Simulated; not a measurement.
Set up this calculation, as the native input.

- Task: single point
- Functional: PBE
- Potentials or basis: all-electron LAPW, scalar-relativistic
- Cutoff: 212 eV (chosen from the basis error)
- Basis error allowed: 0.001 eV/atom
- k mesh: 9 × 9 × 9
- Occupations: gaussian, width 0.018 eV
- Spin: no spin polarisation

The system is ZrS.

```
CELL_PARAMETERS angstrom
0.00000 2.62500 2.62500
2.62500 0.00000 2.62500
2.62500 2.62500 0.00000
ATOMIC_POSITIONS crystal
Zr 0.00000 0.00000 0.00000
S 0.50000 0.50000 0.50000
```

One way to write it, as run:

input.yaml

```yaml
crystal:
  lattice:
    - [0.0, 2.625, 2.625]
    - [2.625, 0.0, 2.625]
    - [2.625, 2.625, 0.0]
  atoms:
    - { symbol: Zr, position: [0.0, 0.0, 0.0] }
    - { symbol: S, position: [0.5, 0.5, 0.5] }
kpoints:
  mp_grid: { grid: [9, 9, 9] }
scf:
  occupations: { method: gaussian, width: 0.018 }
hamiltonian:
  xc: pbe
  pseudopotentials: { kind: all_electron, lapw: { basis_error: 0.001 } }
output:
  forces: true
  stress: true
  eigenvalues: true
```

Potentials or basis: all-electron LAPW, scalar-relativistic.

Run with:

```console
$ dft run input.yaml --threads 1 --pin off --max-ram 3072MiB --backend cpu --events-out ev --progress --plain --runs-dir out
```

It gave:

```
Pressure               : -1.7 GPa
Band gap on the k mesh : none (metal or under the smearing width)
```

Wall time 6.3 s on 1 thread of Arm Neoverse V1, with other jobs on the host, peak memory 0.27 GiB.
